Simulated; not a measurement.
Structure relaxation of CaSn2Ir

All numbers below come from DFT PBE, scalar-relativistic, plane waves, PAW. Cutoff 420 eV, Γ-centred k mesh, Gaussian smearing, no spin polarisation in the final step.

The start is a database structure of CaSn2Ir, space group Cmcm (No. 63).

```xyz
8
Lattice="2.1708 -5.4209 0.0000 2.1708 5.4209 0.0000 0.0000 0.0000 7.6000" Properties=species:S:1:pos:R:3 pbc="T T T"
Ca    2.1708   -4.6842    1.9000
Ca    2.1708    4.6842    5.7000
Sn    2.1708   -1.5786    3.4416
Sn    2.1708   -1.5786    0.3584
Sn    2.1708    1.5786    4.1583
Sn    2.1708    1.5786    7.2416
Ir    2.1708    3.1312    1.9000
Ir    2.1708   -3.1312    5.7000
```

Steps on the 10×10×6 mesh (8 atoms). 4 of 5 steps are shown, and the free energy counts from the last. Trial steps that were taken back and renewals of the plane-wave basis can be among the rows.

| step | ΔF (meV/atom) | V (Å³/atom) | P (GPa) | largest force component (eV/Å) |
| --- | --- | --- | --- | --- |
| 1 | 3.0 | 22.36 | 1.91 | 0.185 |
| 2 | 6.1 | 23.19 | -2.10 | 0.322 |
| 3 | 0.2 | 22.75 | 0.05 | 0.007 |
| 5 | 0.0 | 22.76 | 0.00 | 0.005 |

A final relaxation ran on a 10×10×6 mesh. The relaxed crystal, Cmcm (No. 63):

Space group Cmcm (No. 63). a = 4.359 Å, b = 10.901 Å, c = 7.664 Å, α = 90.00°, β = 90.00°, γ = 90.00°
| atom | site | symmetry | x | y | z |
| --- | --- | --- | --- | --- | --- |
| Ca | 4c | m2m | 0.0000 | 0.0681 | 0.2500 |
| Sn | 8f | m.. | 0.0000 | 0.3554 | 0.4535 |
| Ir | 4c | m2m | 0.5000 | 0.2885 | 0.2500 |

| Item | Value |
| --- | --- |
| Volume per atom | 22.76 Å³ |
| Density | 8.57 g/cm³ |
| Energy over the elements | -0.56 eV/atom |
| Gap on the 10×10×6 mesh | 0 eV (a metal) |

The zero of energy is the elements' standard structures at the same level; no fitted shifts are applied.

The final run used a 10×10×6 mesh on its 8-atom cell and 0.10 eV smearing. The k mesh leaves about 4 meV/atom of noise in metals. Spin–orbit coupling is left out.

Symmetry constrained the relaxation, so the result can be a saddle point.

Cost: 2 runs of about 9.4 core-minutes in all, on Arm Neoverse V1 (shared hosts).